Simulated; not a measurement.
Level of theory: DFT PBE, scalar-relativistic, plane waves, PAW. All cells share a 420 eV cutoff and Γ-centred k meshes spaced at most about 0.3 Å⁻¹ (about 0.25 or finer for metals, 2π included). No spin polarisation.

Each guess is relaxed in cell and atoms at zero pressure, on a coarse mesh first where it starts far from rest and then on a converged one. The steps can't lower the symmetry of the start, but it can rise. Energies are static (0 K, no zero-point motion).

Two unrelaxed guesses for ReP3:

A.

```
CELL_PARAMETERS angstrom
3.63515 0.00000 0.00000
-1.81758 3.14813 0.00000
0.00000 0.00000 6.90095
ATOMIC_POSITIONS crystal
Re 0.00000 0.00000 0.50000
P 0.50000 0.00000 0.50000
P 0.00000 0.50000 0.50000
P 0.50000 0.50000 0.50000
```

B.

```
CELL_PARAMETERS angstrom
0.00000 3.38908 3.38908
3.38908 0.00000 3.38908
3.38908 3.38908 0.00000
ATOMIC_POSITIONS crystal
Re 0.00000 0.00000 0.00000
P 0.50000 0.50000 0.50000
P 0.75000 0.75000 0.75000
P 0.25000 0.25000 0.25000
```

Question: Which guess leads to the lower structure, and by how much?

Answer: B ends lower, by 43 meV/atom. A: P6/mmm at 19.7 Å³/atom → P6/mmm at 14.5 Å³/atom; B: Fm-3m at 19.5 Å³/atom → Fm-3m (BiF3 (D0_3) type) at 13.5 Å³/atom. Counting P atoms around Re (those within 1.25 times the shortest such distance or 1.15 times the sum of covalent radii; a plus sign parts nearer from farther groups), the end of A has Re 6 and the end of B has Re 8+6. End of A. Conventional cell: a = 5.210 Å, c = 2.473 Å. Re is surrounded by 2 Re at 2.47 Å and 6 P at 2.60 Å; P has 6 P at 2.47–2.60 Å and 2 Re at 2.60 Å. End of B. Conventional cell: a = 6.001 Å. Re has 8 P at 2.60 Å and 6 P at 3.00 Å; P on a site of symmetry m-3m is surrounded by 8 P at 2.60 Å and 6 Re at 3.00 Å; P on a site of symmetry -43m is surrounded by 4 P at 2.60 Å, 4 Re at 2.60 Å and 6 P at 3.00 Å.

Ends held by symmetry can be saddle points. Neither end is the lowest form computed: that has space group Pnma (No. 62), is reached from a Materials Project cell and lies 0.79 eV/atom below the better end. Even the lowest of the cells shown lies +0.43 eV/atom against the elements. These runs have no spin–orbit coupling, which can matter for Re. Some types were kept out of the candidates beforehand, so the set may lack a known form.
